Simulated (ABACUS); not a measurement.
The system is ThSi2.

```
CELL_PARAMETERS angstrom
3.98500 0.00000 0.00000
-1.99250 3.45111 0.00000
0.00000 0.00000 4.22000
ATOMIC_POSITIONS crystal
Th 0.00000 0.00000 0.00000
Si 0.66667 0.33333 0.50000
Si 0.33333 0.66667 0.50000
```

* Program: ABACUS 3.10.1
* Task: single point
* Functional: PBE
* Potentials or basis: PseudoDojo NC SR 0.4.1 PBE standard, unnamed-code NC actinides
* Cutoff: 952 eV
* Density cutoff: 3810 eV
* Basis: plane waves
* k mesh: 8 × 8 × 6
* Occupations: fermi-dirac, width 0.05 eV
* Spin: no spin polarisation

On this cell: pressure 6.9 GPa; largest force under 0.003 eV/Å; band gap on the k mesh none (metal or under the smearing width).

The same run follows on a disturbed copy (atoms moved at random, drawn with an rms of 0.05 Å):

```xyz
3
Lattice="3.9850 0.0000 0.0000 -1.9925 3.4511 0.0000 0.0000 0.0000 4.2200" Properties=species:S:1:pos:R:3 pbc="T T T"
Th    0.0153   -0.0451   -0.0450
Si    2.0280    1.1386    2.0984
Si    0.0218    2.3160    2.0887
```

What changes?

The energy (extrapolated to zero smearing) moves by +5.6 meV/atom; pressure 7.1 GPa; largest force 0.481 eV/Å; band gap on the k mesh none (metal or under the smearing width).

Forces on the atoms (eV/Å):
```
Th   0.075  0.258  0.340
Si  -0.180  0.185 -0.185
Si   0.105 -0.443 -0.155
```

Stress tensor (GPa, compression positive):
```
8.58 0.29 0.03
0.29 9.85 0.09
0.03 0.09 2.72
```

Caveats: there are fewer bands than atomic start orbitals, so a level may be missed at k points of high symmetry; spin-orbit coupling is left out, which moves the levels of the heavy elements.

Run times: of two timed runs behind this (PBE single point; inputs of 3 atoms), the shorter needed 9.1 s of wall time and the longer 33 s, on 4 MPI ranks of AMD EPYC 9R45 (Zen 5). Launch command: `OMP_NUM_THREADS=1 mpirun -np 4 abacus > log`. The hosts were shared with other jobs, which can slow a run.
